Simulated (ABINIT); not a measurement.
# SiC (Moissanite 3C) (F-43m) in ABINIT: a series of runs

One crystal, SiC (Moissanite 3C), is run at these levels: PBE, LDA; tasks: single point.

All numbers are computed with ABINIT 10.8.3 (patched build); they aren't measurements. Logs are shortened: lines on timing, memory, paths and dates and some standing lists are left out, and cuts for length are marked. The log counts tension as positive stress, the text compression.

**What was measured.**

From “Insight into the structural, elastic and electronic properties of a new orthorhombic 6O-SiC polytype”, 2020, pmc:7200658, for a bulk crystal of SiC: band gap 2.4 eV (indirect).

The runs below are set against these values where they give the same quantity.

### Step 1. The crystal as given

The structure is cubic, space group F-43m (No. 216). The conventional cell has a = 4.358 Å, b = 4.358 Å, c = 4.358 Å, α = 90.00°, β = 90.00°, γ = 90.00°. Si (site symmetry -43m) has 4 C at 1.89 Å as nearest neighbours. C (site symmetry -43m) is surrounded by 4 Si at 1.89 Å.

### Step 2. Single point, PBE

The input, run.abi:

```
pp_dirpath "./"
pseudos "Si.upf, C.upf"

acell 3.0815713524 3.0815713524 3.0815713524 Angstrom
rprim
     0.0000000000     0.7071067812     0.7071067812
     0.7071067812     0.0000000000     0.7071067812
     0.7071067812     0.7071067812     0.0000000000
ntypat 2
znucl 14 6
natom 2
typat 1 2
xcart
     0.0000000000     0.0000000000     0.0000000000
     3.2685000000     3.2685000000     3.2685000000 Angstrom

ecut 37.0

kptopt 1
ngkpt 8 8 8
nshiftk 1
shiftk 0.0 0.0 0.0

ixc 11

nband 8
occopt 3
tsmear 0.00183747

nstep 100
tolvrs 1.0e-10

iomode 3
prtwf 0
prtden 0
prteig 0
prtebands 0
enunit 2
```

Potentials or basis: PseudoDojo NC SR PBE v0.4.1 standard.

Started as:

```sh
abinit run.abi > log 2>&1
```

run.abo:

```text
.Version 10.8.3 of ABINIT
 Symmetries : space group F-4 3 m (#216); Bravais cF (face-center cubic)
================================================================================
 Values of the parameters that define the memory need of the present run
     intxc =       0    ionmov =       0      iscf =       7    lmnmax =       6
     lnmax =       6     mgfft =      32  mpssoang =       3    mqgrid =    3001
     natom =       2  nloc_mem =       1    nspden =       1   nspinor =       1
    nsppol =       1      nsym =      24    n1xccc =    2501    ntypat =       2
    occopt =       3   xclevel =       2
       mpw =        1514          nfft =       32768          nkpt =          29
================================================================================
================================================================================

--------------------------------------------------------------------------------
------------- Echo of variables that govern the present computation ------------
--------------------------------------------------------------------------------
 -outvars: echo values of preprocessed input variables --------
            acell      5.8233258935E+00  5.8233258935E+00  5.8233258935E+00 Bohr
              amu      2.80855000E+01  1.20110000E+01
             ecut      3.70000000E+01 Hartree
           enunit           2
              ixc          11
         kptrlatt        8    0    0      0    8    0      0    0    8
          kptrlen      4.65866071E+01
            natom           2
            nband           8
            ngfft          32      32      32
             nkpt          29
            nstep         100
             nsym          24
           ntypat           2
           occopt           3
           prtden           0
        prtebands           0
           prteig           0
            prtwf           0
            rprim      0.0000000000E+00  7.0710678120E-01  7.0710678120E-01
                       7.0710678120E-01  0.0000000000E+00  7.0710678120E-01
                       7.0710678120E-01  7.0710678120E-01  0.0000000000E+00
          spgroup         216
           tolvrs      1.00000000E-10
           tsmear      1.83747000E-03 Hartree
            typat      1  2
           xangst      0.0000000000E+00  0.0000000000E+00  0.0000000000E+00
                       3.2685000001E+00  3.2685000001E+00  3.2685000001E+00
            xcart      0.0000000000E+00  0.0000000000E+00  0.0000000000E+00
                       6.1765698426E+00  6.1765698426E+00  6.1765698426E+00
             xred      0.0000000000E+00  0.0000000000E+00  0.0000000000E+00
                       7.5000000000E-01  7.5000000000E-01  7.5000000000E-01
            znucl       14.00000    6.00000

================================================================================

 chkinp: Checking input parameters for consistency.

================================================================================
== DATASET  1 ==================================================================

--- !DatasetInfo
iteration_state: {dtset: 1, }
dimensions: {natom: 2, nkpt: 29, mband: 8, nsppol: 1, nspinor: 1, nspden: 1, mpw: 1514, }
cutoff_energies: {ecut:  37.0, pawecutdg:  -1.0, }
electrons: {nelect:   8.00000000E+00, charge:   0.00000000E+00, occopt:   3.00000000E+00, tsmear:   1.83747000E-03, }
meta: {optdriver: 0, ionmov: 0, optcell: 0, iscf: 7, paral_kgb: 0, }
...

 Exchange-correlation functional for the present dataset will be:
  GGA: Perdew-Burke-Ernzerhof functional - ixc=11
  J.P.Perdew, K.Burke, M.Ernzerhof, PRL 77, 3865 (1996)

 Real(R)+Recip(G) space primitive vectors, cartesian coordinates (Bohr,Bohr^-1):
 R(1)=  0.0000000  4.1177132  4.1177132  G(1)= -0.1214266  0.1214266  0.1214266
 R(2)=  4.1177132  0.0000000  4.1177132  G(2)=  0.1214266 -0.1214266  0.1214266
 R(3)=  4.1177132  4.1177132  0.0000000  G(3)=  0.1214266  0.1214266 -0.1214266
 Unit cell volume ucvol=  1.3963629E+02 bohr^3
 Angles (23,13,12)=  6.00000000E+01  6.00000000E+01  6.00000000E+01 degrees

 getcut: wavevector=  0.0000  0.0000  0.0000  ngfft=  32  32  32
         ecut(hartree)=     37.000   => boxcut(ratio)=   2.00684

--- Pseudopotential description ------------------------------------------------
- pspini: atom type   1  psp file is ./Si.upf
12 -101130 2 -1 1510                          pspcod,pspxc,lmax,lloc,mmax
     nproj     2     2     2

- pspini: atom type   2  psp file is ./C.upf
12 -101130 1 -1 1248                          pspcod,pspxc,lmax,lloc,mmax
     nproj     2     2     0

   1.09253459E+02                                ecore*ucvol(ha*bohr**3)
--------------------------------------------------------------------------------

================================================================================

--- !BeginCycle
iteration_state: {dtset: 1, }
solver: {iscf: 7, nstep: 100, nline: 4, wfoptalg: 0, }
tolerances: {tolvrs: 1.00E-10, }
...

     iter   Etot(hartree)      deltaE(h)  residm     vres2
 ETOT  1  -10.167970090162    -1.017E+01 1.190E-01 3.596E+02
 ETOT  2  -10.230459898228    -6.249E-02 1.381E-02 1.534E+02
 ETOT  3  -10.269757781941    -3.930E-02 3.325E-03 1.447E-01
 ETOT  4  -10.269787647767    -2.987E-05 1.626E-03 4.211E-03
 ETOT  5  -10.269787940762    -2.930E-07 3.451E-04 1.846E-04
 ETOT  6  -10.269787958194    -1.743E-08 2.588E-04 7.794E-07
 ETOT  7  -10.269787958267    -7.274E-11 1.164E-04 6.586E-09
 ETOT  8  -10.269787958268    -4.015E-13 9.074E-05 1.514E-10
 ETOT  9  -10.269787958268     5.507E-14 3.985E-05 1.067E-12

 At SCF step    9       vres2   =  1.07E-12 < tolvrs=  1.00E-10 =>converged.

 Cartesian components of stress tensor (hartree/bohr^3)
  sigma(1 1)= -1.01659566E-04  sigma(3 2)=  0.00000000E+00
  sigma(2 2)= -1.01659566E-04  sigma(3 1)=  0.00000000E+00
  sigma(3 3)= -1.01659566E-04  sigma(2 1)=  0.00000000E+00

--- !ResultsGS
iteration_state: {dtset: 1, }
comment   : Summary of ground state results
lattice_vectors:
- [  0.0000000,   4.1177132,   4.1177132, ]
- [  4.1177132,   0.0000000,   4.1177132, ]
- [  4.1177132,   4.1177132,   0.0000000, ]
lattice_lengths: [   5.82333,    5.82333,    5.82333, ]
lattice_angles: [ 60.000,  60.000,  60.000, ] # degrees, (23, 13, 12)
lattice_volume:   1.3963629E+02
convergence: {deltae:  5.507E-14, res2:  1.067E-12, residm:  3.985E-05, diffor: null, }
etotal    :  -1.02697880E+01
entropy   :   0.00000000E+00
fermie    :   2.76414305E-01
cartesian_stress_tensor: # hartree/bohr^3
- [ -1.01659566E-04,   0.00000000E+00,   0.00000000E+00, ]
- [  0.00000000E+00,  -1.01659566E-04,   0.00000000E+00, ]
- [  0.00000000E+00,   0.00000000E+00,  -1.01659566E-04, ]
pressure_GPa:   2.9909E+00
xred      :
- [  0.0000E+00,   0.0000E+00,   0.0000E+00, Si]
- [  7.5000E-01,   7.5000E-01,   7.5000E-01,  C]
cartesian_forces: # hartree/bohr
- [ -6.38591423E-32,  -6.38591423E-32,   1.91577427E-31, ]
- [  6.38591423E-32,   6.38591423E-32,  -1.91577427E-31, ]
force_length_stats: {min:   2.11796814E-31, max:   2.11796814E-31, mean:   2.11796814E-31, }
...

 Integrated electronic density in atomic spheres:
 ------------------------------------------------
 Atom  Sphere_radius  Integrated_density
    1        2.00000          1.92719289
    2        2.00000          4.23371389
================================================================================

 ----iterations are completed or convergence reached----

 Mean square residual over all n,k,spin=   27.829E-08; max=  39.851E-06
 reduced coordinates (array xred) for    2 atoms
       0.000000000000      0.000000000000      0.000000000000
       0.750000000000      0.750000000000      0.750000000000
 rms dE/dt=  7.4375E-31; max dE/dt=  1.0518E-30; dE/dt below (all hartree)
    1       0.000000000000      0.000000000000      0.000000000000
    2       0.000000000000      0.000000000000     -0.000000000000

 cartesian coordinates (angstrom) at end:
    1      0.00000000000000     0.00000000000000     0.00000000000000
    2      3.26850000005054     3.26850000005054     3.26850000005054

 cartesian forces (hartree/bohr) at end:
    1     -0.00000000000000    -0.00000000000000     0.00000000000000
    2      0.00000000000000     0.00000000000000    -0.00000000000000
 frms,max,avg= 1.2228095E-31 1.9157743E-31   0.000E+00  0.000E+00  0.000E+00 h/b

 cartesian forces (eV/Angstrom) at end:
    1     -0.00000000000000    -0.00000000000000     0.00000000000000
    2      0.00000000000000     0.00000000000000    -0.00000000000000
 frms,max,avg= 6.2879392E-30 9.8513074E-30   0.000E+00  0.000E+00  0.000E+00 e/A
 length scales=  5.823325893479  5.823325893479  5.823325893479 bohr
              =  3.081571352400  3.081571352400  3.081571352400 angstroms
 Fermi (or HOMO) energy (hartree) =   0.27641   Average Vxc (hartree)=  -0.41495
 Eigenvalues (hartree) for nkpt=  29  k points:
 kpt#   1, nband=  8, wtk=  0.00195, kpt=  0.0000  0.0000  0.0000 (reduced coord)
  -0.31511    0.25118    0.25118    0.25118    0.47989    0.51987    0.51987    0.51987
      occupation numbers for kpt#   1
   2.00000    2.00000    2.00000    2.00000    0.00000    0.00000    0.00000    0.00000
 prteigrs : prtvol=0 or 1, do not print more k-points.

 Fermi (or HOMO) energy (eV) =   7.52162   Average Vxc (eV)= -11.29143
 Eigenvalues (   eV  ) for nkpt=  29  k points:
 kpt#   1, nband=  8, wtk=  0.00195, kpt=  0.0000  0.0000  0.0000 (reduced coord)
  -8.57457    6.83505    6.83505    6.83505   13.05840   14.14631   14.14631   14.14631
 prteigrs : prtvol=0 or 1, do not print more k-points.

--- !EnergyTerms
iteration_state     : {dtset: 1, }
comment             : Components of total free energy in Hartree
kinetic             :  5.89032784483694E+00
hartree             :  1.16700128399813E+00
xc                  : -3.77898542839804E+00
Ewald energy        : -1.04656108773520E+01
psp_core            :  7.82414532471610E-01
local_psp           : -4.12559213635520E+00
non_local_psp       :  2.60656823419393E-01
internal            : -1.02697879573792E+01
'-kT*entropy'       : -8.88310385046458E-10
total_energy        : -1.02697879582675E+01
total_energy_eV     : -2.79455166796742E+02
band_energy         :  2.75565554514623E-01
...

 Cartesian components of stress tensor (hartree/bohr^3)
  sigma(1 1)= -1.01659566E-04  sigma(3 2)=  0.00000000E+00
  sigma(2 2)= -1.01659566E-04  sigma(3 1)=  0.00000000E+00
  sigma(3 3)= -1.01659566E-04  sigma(2 1)=  0.00000000E+00

-Cartesian components of stress tensor (GPa)         [Pressure=  2.9909E+00 GPa]
- sigma(1 1)= -2.99092770E+00  sigma(3 2)=  0.00000000E+00
- sigma(2 2)= -2.99092770E+00  sigma(3 1)=  0.00000000E+00
- sigma(3 3)= -2.99092770E+00  sigma(2 1)=  0.00000000E+00

== END DATASET(S) ==============================================================
================================================================================

 -outvars: echo values of variables after computation  --------
            acell      5.8233258935E+00  5.8233258935E+00  5.8233258935E+00 Bohr
           etotal     -1.0269787958E+01
            fcart     -6.3859142317E-32 -6.3859142317E-32  1.9157742695E-31
                       6.3859142317E-32  6.3859142317E-32 -1.9157742695E-31
            rprim      0.0000000000E+00  7.0710678120E-01  7.0710678120E-01
                       7.0710678120E-01  0.0000000000E+00  7.0710678120E-01
                       7.0710678120E-01  7.0710678120E-01  0.0000000000E+00
           strten     -1.0165956638E-04 -1.0165956638E-04 -1.0165956638E-04
                       0.0000000000E+00  0.0000000000E+00  0.0000000000E+00
           xangst      0.0000000000E+00  0.0000000000E+00  0.0000000000E+00
                       3.2685000001E+00  3.2685000001E+00  3.2685000001E+00
             xred      0.0000000000E+00  0.0000000000E+00  0.0000000000E+00
                       7.5000000000E-01  7.5000000000E-01  7.5000000000E-01
 Calculation completed.
```

Wall time 14 s (1 thread of Intel Xeon at 2.50GHz (Skylake/Cascade Lake), shared host); peak memory 0.06 GiB.

What came out:

```
Free energy                                           : -279.4552 eV
Pressure                                              : 3.0 GPa
Band gap on the k mesh                                : 1.36 eV, indirect (least direct gap 4.55 eV)
Valence electrons inside the program's atomic spheres : Si 1.93; C 4.23
```

### Step 3. Single point, LDA

The input, run.abi:

```
# Pseudopotentials
pp_dirpath "./"
pseudos "Si.upf, C.upf"

# Structure
acell 3*1.0 Angstrom
rprim
     0.0000000000     2.1790000000     2.1790000000
     2.1790000000     0.0000000000     2.1790000000
     2.1790000000     2.1790000000     0.0000000000
ntypat 2
znucl 14 6
natom 2
typat 1 2
xred
     0.0000000000     0.0000000000     0.0000000000
     0.7500000000     0.7500000000     0.7500000000

# Plane-wave basis
ecut 1006.821291 eV

# k points
kptopt 1
ngkpt 8 8 8
nshiftk 1
shiftk 0.0 0.0 0.0

# Exchange and correlation
ixc 7

# Bands and occupations
nband 8
occopt 3
tsmear 0.00183747

# SCF cycle
nstep 100
tolvrs 1.0e-10

# Output
iomode 3
prtwf 0
prtden 0
prteig 0
prtebands 0
```

Potentials or basis: PseudoDojo NC SR LDA v0.4.1 standard.

Started as:

```sh
abinit run.abi > log 2>&1
```

run.abo:

```text
.Version 10.8.3 of ABINIT
 Symmetries : space group F-4 3 m (#216); Bravais cF (face-center cubic)
================================================================================
 Values of the parameters that define the memory need of the present run
     intxc =       0    ionmov =       0      iscf =       7    lmnmax =       6
     lnmax =       6     mgfft =      32  mpssoang =       3    mqgrid =    3001
     natom =       2  nloc_mem =       1    nspden =       1   nspinor =       1
    nsppol =       1      nsym =      24    n1xccc =    2501    ntypat =       2
    occopt =       3   xclevel =       1
       mpw =        1514          nfft =       32768          nkpt =          29
================================================================================
================================================================================

--------------------------------------------------------------------------------
------------- Echo of variables that govern the present computation ------------
--------------------------------------------------------------------------------
 -outvars: echo values of preprocessed input variables --------
            acell      1.8897261259E+00  1.8897261259E+00  1.8897261259E+00 Bohr
              amu      2.80855000E+01  1.20110000E+01
             ecut      3.70000000E+01 Hartree
              ixc           7
         kptrlatt        8    0    0      0    8    0      0    0    8
          kptrlen      4.65866071E+01
            natom           2
            nband           8
            ngfft          32      32      32
             nkpt          29
[... 160 lines left out ...]
comment             : Components of total free energy in Hartree
kinetic             :  5.91848934529258E+00
hartree             :  1.15542773010727E+00
xc                  : -3.77802530535245E+00
Ewald energy        : -1.04656108775139E+01
psp_core            :  6.31415798608943E-01
local_psp           : -4.07529833692172E+00
non_local_psp       :  2.97225136799543E-01
internal            : -1.03163765089797E+01
'-kT*entropy'       : -1.21775848017924E-09
total_energy        : -1.03163765101975E+01
total_energy_eV     : -2.80722905877949E+02
band_energy         :  3.63837588830354E-01
...

 Cartesian components of stress tensor (hartree/bohr^3)
  sigma(1 1)=  1.77005126E-04  sigma(3 2)=  0.00000000E+00
  sigma(2 2)=  1.77005126E-04  sigma(3 1)=  0.00000000E+00
  sigma(3 3)=  1.77005126E-04  sigma(2 1)=  0.00000000E+00

-Cartesian components of stress tensor (GPa)         [Pressure= -5.2077E+00 GPa]
- sigma(1 1)=  5.20767060E+00  sigma(3 2)=  0.00000000E+00
- sigma(2 2)=  5.20767060E+00  sigma(3 1)=  0.00000000E+00
- sigma(3 3)=  5.20767060E+00  sigma(2 1)=  0.00000000E+00

== END DATASET(S) ==============================================================
================================================================================

 -outvars: echo values of variables after computation  --------
            acell      1.8897261259E+00  1.8897261259E+00  1.8897261259E+00 Bohr
           etotal     -1.0316376510E+01
            fcart     -0.0000000000E+00 -0.0000000000E+00 -0.0000000000E+00
                      -0.0000000000E+00 -0.0000000000E+00 -0.0000000000E+00
            rprim      0.0000000000E+00  2.1790000000E+00  2.1790000000E+00
                       2.1790000000E+00  0.0000000000E+00  2.1790000000E+00
                       2.1790000000E+00  2.1790000000E+00  0.0000000000E+00
           strten      1.7700512596E-04  1.7700512596E-04  1.7700512596E-04
                       0.0000000000E+00  0.0000000000E+00  0.0000000000E+00
           xangst      0.0000000000E+00  0.0000000000E+00  0.0000000000E+00
                       3.2685000000E+00  3.2685000000E+00  3.2685000000E+00
             xred      0.0000000000E+00  0.0000000000E+00  0.0000000000E+00
                       7.5000000000E-01  7.5000000000E-01  7.5000000000E-01
 Calculation completed.
```

It took 9.4 s on 1 thread of Intel Xeon, shared host; peak memory 0.06 GiB.

What came out:

```yaml
Free_energy: -280.7229 eV
Pressure: -5.2 GPa
Band_gap_on_the_k_mesh: 1.33 eV, indirect (least direct gap 4.53 eV)
Valence_electrons_inside_the_program's_atomic_spheres: Si 1.95; C 4.21
```

### Step 4. How close it comes

Step 2. Measured gap of SiC: 2.4 eV (indirect; quoted in “Insight into the structural, elastic and electronic properties of a new orthorhombic 6O-SiC polytype”, 2020, pmc:7200658). This calculation gives 1.36 eV (-1.04 eV). The value is that of PBE on a finite k mesh, which can miss the band edges, without temperature or zero-point motion. Semilocal functionals fall short of measured gaps as a rule.

Step 3. Against the measured gap of SiC, 2.4 eV (indirect; quoted in “Insight into the structural, elastic and electronic properties of a new orthorhombic 6O-SiC polytype”, 2020, pmc:7200658), the calculated 1.33 eV is off by -1.07 eV. The value is that of LDA on a finite k mesh, which can miss the band edges, without temperature or zero-point motion. Semilocal functionals fall short of measured gaps as a rule.
